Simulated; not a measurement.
# CaSi2 (R-3m): equation of state with a fit from a Python script

The task is an equation of state with a fit, for CaSi2 (R-3m).

Computed with an electronic-structure code, driven from Python. Level of theory: DFT PBEsol, plane waves, PAW.

### Step 1. The system

The structure is trigonal, space group R-3m (No. 166). Conventional cell: a = 3.838 Å, b = 3.838 Å, c = 15.836 Å, α = 90.00°, β = 90.00°, γ = 120.00°. Ca (site symmetry -3m) is surrounded by 8 Si at 3.10 to 3.12 Å. Around Si (site symmetry 3m) lie 3 Si at 2.41 Å and 4 Ca at 3.10 to 3.12 Å.

The script holds or builds the structure itself.

### Step 2. Script

The input, casi2.py:

```python
"""Equation of state of CaSi2."""

import warnings

import dft as az
import numpy as np
from scipy.optimize import curve_fit

XC = "PBEsol"
FILLING = "gaussian"
SIGMA = 0.3
TOLERANCE = 1e-07
MAX_ITERATIONS = 150
EXTRA_BANDS = 6
CUTOFF_EV = 500
KGRID = (8, 8, 8)

VECTORS = np.array([
    [1.919131, 1.108011, 5.278513],
    [-1.919131, 1.108011, 5.278513],
    [0.0, -2.216021, 5.278513],
])
SITES = [
    ("Ca", (0.0, 0.0, 0.0)),
    ("Si", (0.80316, 0.80316, 0.80316)),
    ("Si", (0.19684, 0.19684, 0.19684)),
]


def build(cell):
    crystal = az.Crystal(lattice=az.Lattice.of(cell))
    for symbol, position in SITES:
        crystal = crystal.atom(symbol, position)
    return crystal

def vinet(v, e0, v0, b0, b1):
    eta = (v / v0) ** (1 / 3)
    return e0 + 2 * b0 * v0 / (b1 - 1) ** 2 * (2 - (5 + 3 * b1 * (eta - 1) - 3 * eta) * np.exp(-1.5 * (b1 - 1) * (eta - 1)))

warnings.simplefilter("ignore", az.DeckWarning)

# scale the volume, keep shape and fractions
volumes, energies, pressures = [], [], []
for scale in np.linspace(0.95, 1.07, 5):
    cell = VECTORS * scale ** (1 / 3)
    calc = (
        build(cell).calculation()
        .functional(XC)
        .occupations(FILLING, width=SIGMA)
        .scf(tolerance=TOLERANCE, max_iterations=MAX_ITERATIONS, extra_bands=EXTRA_BANDS, self_checks="low")
        .basis(CUTOFF_EV)
        .kpoints(*KGRID)
        .stress()
    )
    summary = calc.run(threads=1).report
    volumes.append(abs(np.linalg.det(cell)) / len(SITES))
    energies.append(summary["free_energy_ev"] / len(SITES))
    pressures.append(np.trace(summary["stress_gpa"]) / 3)
    print(f"V = {volumes[-1]:8.4f} A^3/atom  F = {energies[-1]:.5f} eV/atom  P = {pressures[-1]:8.3f} GPa")

guess = (min(energies), volumes[int(np.argmin(energies))], 0.5, 4.5)
(e0, v0, b0, b1), _ = curve_fit(vinet, np.array(volumes), np.array(energies), p0=guess, maxfev=20000)
print(f"Vinet fit: V0 = {v0:.4f} A^3/atom, B0 = {160.21766 * b0:.1f} GPa, B1 = {b1:.2f}")
print("largest residual", round(1000 * float(np.abs(vinet(np.array(volumes), e0, v0, b0, b1) - energies).max()), 3), "meV/atom")
```

### Step 3. What the engine is handed

The package turns the script's settings into the engine's input (first run):

```yaml
crystal:
  lattice:
    - [1.886597070843297, 1.0892275238439444, 5.189029391015134]
    - [-1.886597070843297, 1.0892275238439444, 5.189029391015134]
    - [0.0, -2.178454064640316, 5.189029391015134]
  atoms:
    - { symbol: Ca, position: [0.0, 0.0, 0.0] }
    - { symbol: Si, position: [0.80316, 0.80316, 0.80316] }
    - { symbol: Si, position: [0.19684, 0.19684, 0.19684] }
basis:
  ecutwfc: 500.0
kpoints:
  mp_grid:
    grid: [8, 8, 8]
hamiltonian:
  xc: pbesol
scf:
  max_iter: 150
  n_extra_bands: 6
  self_checks: low
  convergence:
    dr2_threshold: 1.0e-07
  occupations:
    method: gaussian
    width: 0.3
output:
  stress: true
```

### Step 4. Running it

Launch:

```bash
$ python casi2.py
```

Standard output:

```text
V =  21.3262 A^3/atom  F = -1012.65673 eV/atom  P =    2.068 GPa
V =  21.9997 A^3/atom  F = -1012.66054 eV/atom  P =   -0.197 GPa
V =  22.6731 A^3/atom  F = -1012.65554 eV/atom  P =   -2.128 GPa
V =  23.3466 A^3/atom  F = -1012.64305 eV/atom  P =   -3.773 GPa
V =  24.0201 A^3/atom  F = -1012.62417 eV/atom  P =   -5.172 GPa
Vinet fit: V0 = 21.9367 A^3/atom, B0 = 69.1 GPa, B1 = 4.19
largest residual 0.0 meV/atom
```

It took 23 s on 1 thread of Arm Neoverse V1, shared host; peak memory 0.47 GiB.

### Step 5. Inputs of later runs

The engine's inputs for some of the other runs:

Run 2, against run 1:

```diff
@@ -3,3 +3,3 @@
-    - [1.886597070843297, 1.0892275238439444, 5.189029391015134]
-    - [-1.886597070843297, 1.0892275238439444, 5.189029391015134]
-    - [0.0, -2.178454064640316, 5.189029391015134]
+    - [1.9062505380786943, 1.100574460496502, 5.243085670809019]
+    - [-1.9062505380786943, 1.100574460496502, 5.243085670809019]
+    - [0.0, -2.2011479277046155, 5.243085670809019]
```

Run 4, against run 1:

```diff
@@ -3,3 +3,3 @@
-    - [1.886597070843297, 1.0892275238439444, 5.189029391015134]
-    - [-1.886597070843297, 1.0892275238439444, 5.189029391015134]
-    - [0.0, -2.178454064640316, 5.189029391015134]
+    - [1.9443856198128204, 1.1225917641861984, 5.3479750841370555]
+    - [-1.9443856198128204, 1.1225917641861984, 5.3479750841370555]
+    - [0.0, -2.245182515212993, 5.3479750841370555]
```

Run 5, against run 1:

```diff
@@ -3,3 +3,3 @@
-    - [1.886597070843297, 1.0892275238439444, 5.189029391015134]
-    - [-1.886597070843297, 1.0892275238439444, 5.189029391015134]
-    - [0.0, -2.178454064640316, 5.189029391015134]
+    - [1.9629046926709515, 1.1332837578211357, 5.398911245779795]
+    - [-1.9629046926709515, 1.1332837578211357, 5.398911245779795]
+    - [0.0, -2.2665664928331495, 5.398911245779795]
```

Lines on the test bed's own set-up are left out of the output.

### Step 6. What each run gave

The 5 runs, in the order started:

```csv
run,volume (Å³/atom),energy from run 2 (meV/atom),pressure (GPa),SCF cycles,CPU time (s)
1,21.326,3.81,2.07,6,4
2,22.000,0.00,-0.20,6,4
3,22.673,4.99,-2.13,7,4.1
4,23.347,17.49,-3.77,7,4.6
5,24.020,36.37,-5.17,7,4.6
```

Energies are free energies F = E - TS of the smeared occupations. 

### Step 7. Outcome

| quantity | value |
| --- | --- |
| runs compared | 5 |
| range of energy | 36.37 meV/atom |
| lowest point, volume (Å³/atom) | 22.000 |
| equilibrium volume (fit) | 21.94 Å³/atom |
| bulk modulus (fit) | 69 GPa |

In words: A third-order Birch-Murnaghan fit through the 5 points (the script's own form differs a little) has its minimum at 21.94 Å³ an atom, 2.3 % below the typed cell, with a bulk modulus of 69 GPa and dB/dP = 4.2. From that minimum the energy rises by 3.8 meV an atom on the compressed side and 36.4 meV on the expanded side. The window is off centre, so dB/dP is rough. Notes:
- Shape and fractional positions are held along the curve, so the bulk modulus is an upper value where they are free to relax.
- For a metal this k-point mesh is coarse: on a finer one energies can move by several to tens of meV an atom and pressures by half a GPa or more, differences at one mesh by less.
- The program warned that this SCF threshold is loose for forces or stresses.
- Pressure is positive in compression.
- This cell is a computed structure, which may not be the phase found in nature.
